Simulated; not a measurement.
MnAu:

```xyz
2
Lattice="3.2078 0.0000 0.0000 0.0000 3.2078 0.0000 0.0000 0.0000 3.2078" Properties=species:S:1:pos:R:3 pbc="T T T"
Au    0.0000    0.0000    0.0000
Mn    1.6039    1.6039    1.6039
```

The cell comes from a database or a generator and needn't be the stable form of this composition.

Base run:

* Program: an electronic-structure code
* Functional: PBE
* Potentials or basis: built-in PAW
* Cutoff: 420 eV (not typed: the program's choice for these potentials)
* k mesh: 7 × 7 × 7
* Occupations: fermi-dirac, width 0.05 eV
* Spin: collinear spin, ferromagnetic start
* Starting moments: [0.0, 4.0] μB
* Fixed moment: 4 μB

Its results: pressure -0.3 GPa; site moments Au +0.08; Mn +3.85 μB.

After a change of settings the same cell gave: pressure 57.7 GPa; site moments Au +1.45; Mn +5.12 μB. Which change was it?
A. fixed moment from 4 μB to 2 μB; moments at the start from [0.0, 4.0] to [0.0, 2.0]
B. fixed moment from 4 μB to 8 μB; moments at the start from [0.0, 4.0] to [0.0, 8.0]
C. fixed moment from 4 μB to 6 μB; moments at the start from [0.0, 4.0] to [0.0, 6.0]
D. fixed moment from 4 μB to 1 μB; moments at the start from [0.0, 4.0] to [0.0, 1.0]

B.

Caveats: the total moment is fixed, so each spin has its own Fermi level; the thresholds are loose for stress; the pressure on the cell as given is tens of GPa (some runs).

Run times: 7 timed runs behind this (PBE single point; inputs of 2 atoms) needed 1.6 to 2.4 s of wall time each (median 1.7 s), on 2 threads of Arm Neoverse V1. Launch command: `dft run input.yaml --threads 2 --pin off --max-ram 5632MiB --backend cpu --events-out ev --progress --plain --runs-dir out`. The hosts were shared, and the program was a development build.
